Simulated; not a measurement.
Wanted: the native input for a run.

```
Task                : single point
Functional          : PBE
Potentials or basis : built-in PAW
Cutoff              : 420 eV (not typed: the program's choice for these potentials)
k mesh              : 7 × 7 × 7
Occupations         : fermi-dirac, width 0.05 eV
Spin                : no spin polarisation
```

Crystal: Mg2Ge.

```xyz
3
Lattice="0.0000 3.1890 3.1890 3.1890 0.0000 3.1890 3.1890 3.1890 0.0000" Properties=species:S:1:pos:R:3 pbc="T T T"
Ge    0.0240    0.0022   -0.0280
Mg    4.7824    4.7555    4.7935
Mg    1.5980    1.5903    1.5909
```

The cell isn't the ideal one: atoms moved at random, drawn with an rms of 0.05 Å.

The input as run:

input.yaml

```yaml
crystal:
  lattice:
    - [0.0, 3.189, 3.189]
    - [3.189, 0.0, 3.189]
    - [3.189, 3.189, 0.0]
  atoms:
    - { symbol: Ge, position: [-0.007797, -0.000986, 0.008499] }
    - { symbol: Mg, position: [0.747355, 0.755776, 0.743875] }
    - { symbol: Mg, position: [0.24822, 0.250636, 0.250466] }
hamiltonian:
  xc: pbe
  pseudopotentials: { kind: paw }
kpoints:
  mp_grid: { grid: [7, 7, 7] }
scf:
  occupations: { method: fermi_dirac, width: 0.05 }
output:
  forces: true
  stress: true
  eigenvalues: true
  write_density: true
  write_potential: true
  elf: true
  volumetric_format: npy
```

Potentials or basis: built-in PAW.

Command:

```console
$ dft run input.yaml --threads 2 --pin off --max-ram 5120MiB --backend cpu --events-out ev --progress --plain --runs-dir out
```

It gave:

The pressure is 1.1 GPa, the largest force is 0.223 eV/Å and the band gap on the k mesh is 0.25 eV, indirect (least direct gap 1.04 eV).

Caveat: odd divisions of the mesh miss points on the zone boundary, where band edges often lie, so the gap on the mesh can be too wide.

Wall time 15 s on 2 threads of Arm Neoverse V1, with other jobs on the host, peak memory 0.5 GiB.
